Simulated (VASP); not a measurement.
TlBr, 2 atoms in the cell. Symmetry: Pm-3m, No. 221, cubic system. The conventional cell has a = 3.980 Å, b = 3.980 Å, c = 3.980 Å, α = 90.00°, β = 90.00°, γ = 90.00°. Tl (site symmetry m-3m) has 8 Br at 3.45 Å as nearest neighbours. Br (site symmetry m-3m) has 8 Tl at 3.45 Å as nearest neighbours. 

```yaml
Program: VASP 6.6.1
Task: single point
Functional: PBE
Potentials_or_basis: VASP PAW PBE potentials, release 64 (Tl_d_GW, Br_GW)
Cutoff: 350 eV
k_mesh: 3 × 3 × 3
Occupations: gaussian, width 0.02 eV
Spin: no spin polarisation
Further_INCAR_settings: ALGO = Normal; EDIFF = 1e-06
```

Potentials or basis: VASP PAW PBE potentials, release 64 (Tl_d_GW, Br_GW).

The run is started by

```console
$ cat potpaw_PBE.64/Tl_d_GW/POTCAR potpaw_PBE.64/Br_GW/POTCAR > POTCAR
$ mpirun -np 1 vasp_std > vasp.out
```

Hardware: 1 thread of AMD EPYC 9R45 96-Core Processor (Zen 5) (shared host).

Question: Estimate the wall time of this run.

Answer: Wall time 3.5 s on 1 thread of AMD EPYC 9R45 96-Core Processor (Zen 5), with other jobs on the host, peak memory 0.11 GiB. Counts: scf iterations 12, k points 4.
